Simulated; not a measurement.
Crystal: BaO.

```
Ba O
1.0
     0.00000    2.75000    2.75000
     2.75000    0.00000    2.75000
     2.75000    2.75000    0.00000
Ba O
1 1
Direct
  0.00000 0.00000 0.00000
  0.50000 0.50000 0.50000
```

Below is the output of the program for this cell. Logs are shortened: lines on timing, memory, paths and dates and some standing lists are left out, and cuts for length are marked.

```text
Warning: RAYON_NUM_THREADS=2 ignored (pool sized by the plan → 2); use --threads N
Engine: dft, x86_64-unknown-linux-gnu
Pseudopotentials: kind: paw
Pseudopotential: Ba, paw, valence charge 10, recommended cutoff 420 eV (normal), Ba.paw
Pseudopotential: O, paw, valence charge 6, recommended cutoff 420 eV (normal), O.paw
Functional definition: SPW92
  exchange = slater_x
  correlation = pw_c
Crystal: 2 atoms, lattice volume = 41.594 Å³
Basis set: ecut = 420 eV, 869 PW (Γ), exchange–correlation on 54×54×54 points (8 copies of the dense FFT grid, shifted against one another)
Bands: 12, of which v1, the nominal top of the filled ones, is band 8 counted from 1 (7 counted from 0)
Symmetry: 48 space group operations
k-points: 30 of 216 (irreducible under 8 space group operations, time reversal used)
Non-local potential: Ba, projectors of the file, l = 0: 3, l = 1: 2, l = 2: 2, l = 3: 2
Non-local potential: O, projectors of the file, l = 0: 2, l = 1: 2, l = 2: 1
PAW form: soft (Blöchl's): semilocal exchange-correlation on the pseudo side does not see the compensation charge
PAW frozen core: Ba, regenerated for the run's functional, and the local potential with it (the file was generated under x = pbe(κ = 0.804, μ = 0.2195149727645171), c = pbe(β = 0.06672455060314922))
PAW frozen core: O, regenerated for the run's functional, and the local potential with it (the file was generated under x = pbe(κ = 0.804, μ = 0.2195149727645171), c = pbe(β = 0.06672455060314922))
PAW one-centre angular grid: Ba, 194 points (default); XC on 64 Gauss nodes
PAW one-centre angular grid: O, 110 points (default); XC on 64 Gauss nodes
Initial density: superposition of atomic densities (neutral atoms: chi_scale 0, normalization atom), corrected by the library's trained network
Initial wavefunctions: pseudopotential atomic-orbital guess
Functional: x = slater, c = lda
SCF iter   1: F=—  HF=-6337.609118 eV  |F-HF|=—  |Δ(HF+E_count)|=         —  Δρ=1.45e-2  dr2=9.56e-2  ethr=1.77e-3  ⟨swp⟩=4.8  Hψ=2087  notcnv=0  defer=48
preconditioner: auto → none  [insulator: Δε(μ)=1.575 eV  Ē_g=13.090 eV  n_scr=14 (ndim 8)  ℏωp=21.5 eV  f_vac=0.000  ε∞_Penn≈3.7]
SCF iter   2: F=—  HF=-6337.613710 eV  |F-HF|=—  |Δ(HF+E_count)|=   4.59e-3  Δρ=1.79e-2  dr2=1.21e-1  ethr=5.98e-4  ⟨swp⟩=2.6  Hψ=894  notcnv=0  defer=55
SCF iter   3: F=—  HF=-6337.587951 eV  |F-HF|=—  |Δ(HF+E_count)|=   2.58e-2  Δρ=2.41e-3  dr2=1.07e-3  ethr=5.98e-4  ⟨swp⟩=2.5  Hψ=526  notcnv=0  defer=52
SCF iter   4: F=—  HF=-6337.587651 eV  |F-HF|=—  |Δ(HF+E_count)|=   3.00e-4  Δρ=4.60e-4  dr2=7.06e-5  ethr=6.69e-6  ⟨swp⟩=2.4  Hψ=523  notcnv=0  defer=57
SCF iter   5: F=—  HF=-6337.587638 eV  |F-HF|=—  |Δ(HF+E_count)|=   1.38e-5  Δρ=5.54e-5  dr2=8.97e-7  ethr=4.41e-7  ⟨swp⟩=2.1  Hψ=463  notcnv=0  defer=46
SCF iter   6: F=—  HF=-6337.587637 eV  |F-HF|=—  |Δ(HF+E_count)|=   2.63e-7  Δρ=5.50e-6  dr2=9.65e-9  ethr=5.60e-9  ⟨swp⟩=2.3  Hψ=589  notcnv=0  defer=42
[... 45 lines left out ...]
  k-point 29: bands = ["-16.8932", "-6.6612", "-3.0801", "-2.5885", "-1.8767", "7.2946", "8.1855", "8.3533", "11.5864", "14.4357", "15.2944", "17.7579"]
--- Phonons (Γ-DFPT): 2 representative perturbations + reference, on 30 of 216 k-points (Σ response iterations 6) ---
  k mesh reduced under 8 symmetry operations, with k and −k counted as one. Each operation leaves every solved perturbation unchanged. A smaller set is not considered because the run solves the response to a homogeneous field
  ASR residual: 5.096e-4 → 0.000e0 eV/Å²; symmetrization residual: 1.929e-8 eV/Å²
  ASR residual per site (eV/Å²): 8.86e-6 5.10e-4
  Γ frequencies (cm⁻¹): 0.00 0.00 0.00 58.11 58.11 58.11
  ε∞ (high-frequency dielectric tensor):
        4.250785     0.000000    -0.000000
        0.000000     4.250785     0.000000
       -0.000000     0.000000     4.250785
  ε⁰ (static dielectric tensor: ions relaxed, cell fixed):
      190.278396     0.000000     0.000000
        0.000000   190.278396    -0.000000
        0.000000    -0.000000   190.278396
  ε⁰ − ε∞ (ionic part):
      186.027611     0.000000     0.000000
        0.000000   186.027611    -0.000000
        0.000000    -0.000000   186.027611
  softest optical mode at Γ: 58.11 cm⁻¹; the repairs (sum rule, projections) moved no ω² at Γ by more than (2.94 cm⁻¹)²
  Born effective charges Z* (e; rows j = field, columns β = displacement):
    site 0:
         2.75856    0.00000    0.00000
         0.00000    2.75856    0.00000
         0.00000   -0.00000    2.75856
    site 1:
        -2.75856   -0.00000   -0.00000
        -0.00000   -2.75856   -0.00000
        -0.00000    0.00000   -2.75856
  Z* charge neutrality: 2.586e-3 e pre-enforcement
  solved inside a basis spanned on kpoints, on 6×6×6 k-points, its susceptibility summed on 10×10×10: ε∞ is read to err by 1.2e-2, Z* by 1.3e-2 e (field_mesh: kpoints solves on kpoints); Z* is corrected for what the basis lacks
  optical modes at Γ without the LO–TO term, one row a degenerate level:
      ω (cm⁻¹)  modes    IR ((D/Å)²/amu)
         58.11      3            36.7550
  optical modes at Γ + LO–TO along q̂ = [1.0000, 0.0000, 0.0000]:
      ω (cm⁻¹)  modes    IR ((D/Å)²/amu)
         58.11      2            24.5033
        388.81      1            12.2517
  optical modes at Γ + LO–TO along q̂ = [0.0000, 1.0000, 0.0000]:
      ω (cm⁻¹)  modes    IR ((D/Å)²/amu)
         58.11      2            24.5033
        388.81      1            12.2517
  optical modes at Γ + LO–TO along q̂ = [0.0000, 0.0000, 1.0000]:
      ω (cm⁻¹)  modes    IR ((D/Å)²/amu)
         58.11      2            24.5033
        388.81      1            12.2517
```

Problem. What input gives this log?

Solution. Phonons with LDA, no spin polarisation. The files as run (others can give the same):

input.yaml
```yaml
crystal:
  lattice:
    - [0.0, 2.75, 2.75]
    - [2.75, 0.0, 2.75]
    - [2.75, 2.75, 0.0]
  atoms:
    - { symbol: Ba, position: [0.0, 0.0, 0.0] }
    - { symbol: O, position: [0.5, 0.5, 0.5] }
hamiltonian:
  xc: lda
  pseudopotentials: { kind: paw }
kpoints:
  mp_grid: { grid: [6, 6, 6] }
scf:
  occupations: { method: fixed }
phonons:
  method: dfpt
  dielectric: true
  rigid_motions: translations
```

Potentials or basis: built-in PAW.
Command:
```console
$ dft run input.yaml --threads 2 --pin off --max-ram 5632MiB --backend cpu --events-out ev --progress --plain --runs-dir out
```

Caveat: the PAW data sets come from PBE, with cores solved anew for the run's functional, which leaves a small shift of forces and pressure.

Time and hardware: the LDA phonon run behind this needed 9.8 s of wall time on 2 threads of Intel Xeon Platinum 8259CL (Skylake/Cascade Lake), with a peak memory of 0.45 GiB. The host was shared, so the time is rough. The program was a development build.
